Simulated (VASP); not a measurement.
A run of VASP 6.6.1:

Contents of INCAR:

```
SYSTEM = AlPO4
ALGO     = Fast           ! electronic algorithm
EDIFF    = 1E-6           ! SCF threshold, eV
ENCUT    = 520            ! plane-wave cutoff, eV
GGA      = PS             ! functional
ISIF     = 2              ! what is computed and relaxed
ISMEAR   = -1             ! smearing method
LASPH    = .TRUE.         ! aspherical terms in the spheres
LCHARG   = .FALSE.        ! write CHGCAR
LREAL    = Auto         
LWAVE    = .FALSE.        ! write WAVECAR
NBANDS   = 63             ! bands
NELM     = 100            ! most SCF steps
PREC     = Accurate       ! precision mode
SIGMA    = 0.0388         ! smearing width, eV
```

The input KPOINTS:

```
Automatic mesh
0
Gamma
  2 2 2
  0.5 0.5 0.5
```

POSCAR

```
AlPO4
1.0
   -4.8661130752      0.0000000000      0.0000000000
    0.0000000000      0.0000000000     -6.6219270714
    2.4330565376     -7.2991696128      3.3109635357
Al P O
3 3 12
Direct
    0.6504590593      0.6988702495      0.3461556772
    0.3042367307      0.3431697226      0.6603575825
    0.0200638576      0.0152926580      0.0002720857
    0.1464985138      0.4249570211      0.3400645733
    0.8185065311      0.0850094489      0.6614414044
    0.5232041044      0.7589513117     -0.0083404008
    0.3081824535      0.5519828248      0.2617023718
    0.9716824483      0.1449697736      0.5298802748
    0.7400587035      0.7899238542      0.8886782119
    0.2801529638      0.5620182580      0.8322338461
    0.9120828605      0.2172782945      0.1664307126
    0.5500924369      0.8670502754      0.5378185750
    0.3675500286      0.9714080413      0.0732597033
   -0.0594027846      0.5944108313      0.4328030677
    0.6509007534      0.2965383363      0.7645053199
    0.3702291005      0.3267954036      0.4651662011
    0.0609697436      0.0480097264      0.8168863468
    0.6798196594      0.6624489739      0.1441911965
```

Potentials or basis: VASP PAW PBE potentials, release 64 (Al, P, O).

Command:

```bash
$ cat potpaw_PBE.64/Al/POTCAR potpaw_PBE.64/P/POTCAR potpaw_PBE.64/O/POTCAR > POTCAR
$ mpirun -np 1 vasp_std > vasp.out
```

Hardware: 1 thread of Intel(R) Xeon(R) Platinum 8488C (Sapphire Rapids), with other jobs on the host.

Task: Estimate the wall time of this run.

Result: Run time: 120 s on 1 thread of Intel(R) Xeon(R) Platinum 8488C (Sapphire Rapids), on a shared host, peak memory 0.35 GiB. Counts: scf iterations 16, k points 8.
